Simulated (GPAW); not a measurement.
The system is BaTiO3.

```xyz
5
Lattice="3.9998 0.0000 0.0000 0.0000 3.9998 0.0000 0.0000 0.0000 4.0180" Properties=species:S:1:pos:R:3 pbc="T T T"
Ba    0.0000    0.0000    0.0000
Ti    1.9999    1.9999    1.9688
O     0.0000    1.9999    2.0773
O     1.9999    0.0000    2.0773
O     1.9999    1.9999    0.0763
```

```yaml
Program: GPAW 26.7.0
Task: relaxation of cell and atoms
Functional: revPBE
Potentials_or_basis: the program's PAW data sets (release 1.2.1) made for this functional
Cutoff: 800 eV
Basis: pw
k_mesh: 4 × 4 × 4
Occupations: fermi-dirac, width 0.05 eV
Spin: no spin polarisation
```

At the start: pressure 7.0 GPa; volume 12.86 Å³/atom.

Q: Where does the relaxation end?

A: Over 19 steps the energy falls by 26.4 meV/atom and the volume is 13.92 Å³/atom (+8.3 %); space group P4mm (No. 99, to 0.05 Å).

The path:
```tsv
step	energy change (eV)	largest force (eV/Å)	pressure (GPa)	volume (Å³)
1	0.0000	0.2507	6.96	64.28
2	-0.0145	0.2393	6.18	64.59
3	-0.0848	0.2181	0.22	67.42
4	-0.0883	0.1817	-0.39	67.84
5	-0.0924	0.1108	-0.76	68.24
6	-0.0964	0.1217	-0.70	68.48
7	-0.1013	0.2845	-0.23	68.49
8	-0.1084	0.3848	0.60	68.26
9	-0.1144	0.2960	1.02	68.14
10	-0.1200	0.1541	0.83	68.38
11	-0.1261	0.1371	0.16	69.00
12	-0.1292	0.1075	-0.33	69.59
13	-0.1305	0.0808	-0.43	69.86
14	-0.1313	0.0727	-0.34	69.94
15	-0.1317	0.0606	-0.12	69.85
16	-0.1318	0.0559	0.08	69.69
17	-0.1318	0.0442	0.15	69.59
18	-0.1319	0.0208	0.12	69.57
19	-0.1320	0.0030	0.04	69.62
```

Final structure:
```xyz
5
Lattice="4.0021 0.0000 0.0000 0.0000 4.0021 0.0000 0.0000 0.0000 4.3465" Properties=species:S:1:pos:R:3 pbc="T T T"
Ba    0.0000    0.0000   -0.0793
Ti    2.0010    2.0010    2.0255
O     0.0000    2.0010    2.2721
O     2.0010    0.0000    2.2721
O     2.0010    2.0010    0.2192
```

Caveat: the k mesh is coarse; the real-space grid changes only in steps as the cell moves.

Time and hardware: the revPBE cell relaxation behind this (5 atoms in its input) took 25 min (wall time) on one thread of Arm Neoverse N1. The host was shared, so the time is rough.
